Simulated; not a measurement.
# NaAlO$_{2}$

```xyz
4
Lattice="1.4499 0.8371 5.3628 -1.4499 0.8371 5.3628 0.0000 -1.6742 5.3628" Properties=species:S:1:pos:R:3 pbc="T T T"
Na    0.0000    0.0000    0.0000
Al    0.0000    0.0000    8.0442
O     0.0000    0.0000   12.3961
O     0.0000    0.0000    3.6924
```

Atom numbers follow the list: Na1, Al2, O3, O4.

The cell is the one relaxed in the Materials Project (mp-7748), not relaxed further here; entries there can be hypothetical.

Levels of theory: DFT, PBEsol, all-electron LAPW, scalar-relativistic; DFT, PBEsol, PAW with the program's default frozen-core files, scalar-relativistic; DFT, PBEsol, all-electron PAW with datasets made for the crystal, scalar-relativistic.

For LAPW: a Γ-centred 12×12×12 k mesh, Fermi–Dirac smearing of 0.01 eV, basis error target 1 meV/atom, no spin polarisation. PAW takes a cutoff of 420 eV at this cell (files made with PBE, cores remade for this functional). The crystal-made all-electron datasets (AE datasets) take a cutoff of 400 eV at this cell. The runs share mesh, smearing and spin set-up. Values come from LAPW unless marked.

| Quantity | Value |
| --- | --- |
| Pressure at this cell | -4.17 GPa |
| Band gap | 4.64 eV |
| Stress xx, yy, zz (compression positive) | -4.23, -4.23, -4.05 GPa |
| Largest force | 0.099 eV/Å on O3 |
| Löwdin charges (with 0.14 e of the cell spilling out of the atomic basis, so their sizes and signs hang on that basis) | Na1 0.78, Al2 1.08, O3 -0.86 e |
| Bader charges (from the PAW run) | Na1 +0.84, Al2 +2.52, O3 -1.68 e |
| Field gradients Vzz (crystal-made datasets) | Na1 -1.71 (η = 0.00), Al2 0.85 (η = 0.00), O3 -1.48 (η = 0.00) in 10²¹ V/m² |
| Volume per atom | 9.76 Å³ |

Time and hardware: 3 timed runs behind this (inputs of 4 atoms) needed 28 to 75 s of wall time each, on one thread (processor not recorded). The program was a development build.
